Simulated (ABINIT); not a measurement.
Crystal: MgSe.

```
CELL_PARAMETERS angstrom
0.00000 2.72550 2.72550
2.72550 0.00000 2.72550
2.72550 2.72550 0.00000
ATOMIC_POSITIONS crystal
Se 0.50000 0.50000 0.50000
Mg 0.00000 0.00000 0.00000
```

Base run:

- Program: ABINIT 10.8.3 (patched build)
- Functional: r2SCAN
- Potentials or basis: JTH PAW PBE v2.0
- Cutoff: 626 eV
- k mesh: 8 × 8 × 8
- Occupations: fermi-dirac, width 0.05 eV
- Spin: no spin polarisation

Its results: band gap on the k mesh 2.49 eV, indirect (least direct gap 3.53 eV).

**Question.** After a change of settings the same cell gave: band gap on the k mesh 2.89 eV, indirect (least direct gap 3.89 eV). Which change was it?
A. functional from r2SCAN to PBE; cutoff from 626 eV to 517 eV; fine-grid cutoff from 1224.51 eV to 1034.03 eV
B. functional from r2SCAN to PBEsol; cutoff from 626 eV to 517 eV; fine-grid cutoff from 1224.51 eV to 1034.03 eV
C. functional from r2SCAN to TB-mBJ; potentials or basis from JTH PAW PBE v2.0 to JTH PAW LDA v2.0

**Answer.** C.

Caveats: the constant c of TB-mBJ comes from the pseudo density here, which moves gaps by up to 0.3 eV between sets of potentials (some runs).

Not every run made on this cell is shown here.

Wall time of the runs with 2 atoms in the input: PBE single point, 15 s; PBEsol band structure, 39 s; r2SCAN band structure, 2.5 min; TB-mBJ band structure, 4.2 min. They ran on one thread of Arm Neoverse V1 or Intel Xeon Platinum 8488C (Sapphire Rapids). Each time covers all that its run computed. The hosts were shared with other jobs, which can slow a run.
